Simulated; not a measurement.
La2O3: energy above lowest point as volume scale varies

Free energy against uniform scaling of the volume at fixed shape and fractions; periodic cell, basis, potentials, k mesh and filling as listed. The results are calculated, by an electronic-structure code.

The cell before it is scaled or strained (space group P-3m1, No. 164):
```
cell vectors (Å)
   3.9308     0.0000     0.0000
  -1.9654     3.4042     0.0000
   0.0000     0.0000     6.1120
atoms (fractions of the cell vectors)
La  0.66667  0.33333  0.75376
La  0.33333  0.66667  0.24624
O   0.66667  0.33333  0.35411
O   0.33333  0.66667  0.64589
O   0.00000  0.00000  0.00000
```

Settings of every row: functional PBE; dispersion none; potentials PAW; wave cutoff 470 eV; density cutoff 1880 eV; k mesh 6x6x4; k shift 0x0x0; occupations fermi dirac; smearing width 0.02 eV; spin none.

```
row  volume scale  V (Å³/atom)  energy above lowest point (meV/atom)
  1          0.92       15.049                                  67.8
  2        0.9467       15.485                                  32.7
  3        0.9733        15.92                                  10.8
  4             1       16.357                                     ?
  5        1.0267       16.794                                     0
  6        1.0533       17.229                                   8.3
  7          1.08       17.666                                  24.1
```

Question: what energy above lowest point should row 4 give?

Worked fit of energy above lowest point. Take u = (V_r/V)^(2/3) − 1 with V_r = 16.357 Å³ an atom, which is twice the finite (Eulerian) strain; such expansions in the strain, on which the Birch-Murnaghan equation of state is built, carry the rest volume and the bulk modulus. The shown rows have u = 0.05714, 0.0372, 0.01822, -0.01742, -0.03403, -0.05003. Least squares give energy above lowest point = 0.41 + 290.1 × u + 15409 × u² + 2766 × u³ meV/atom; a parabola predicts inner rows, each left out in turn, worse (root mean square 0.15 against 0.056 meV/atom). All shown rows lie on it to the printed digit. Its lowest point lies at u = -0.0094, or V = 16.59 Å³ an atom, and the curvature there gives the bulk modulus at fixed shape and fractions, B = (4/9)(1 + u)² E″(u)/V = 129 GPa. Letting shape and atoms relax would as a rule lower it, by much in layered, chain or molecular crystals. The withheld row has u = 0, so the fit gives 0.41 + 290.1 × (0) + 15409 × (0)² + 2766 × (0)³ = 0.4 meV/atom.

The calculation gave 0.4 meV/atom. The fit meets it to the printed digit.

Time and hardware: 7 timed runs behind this (inputs of 5 atoms) took 2.6 to 3.4 s of wall time each (median 3.1 s), on one thread of Arm Neoverse V1. The hosts were shared with other jobs. The program was a development build.
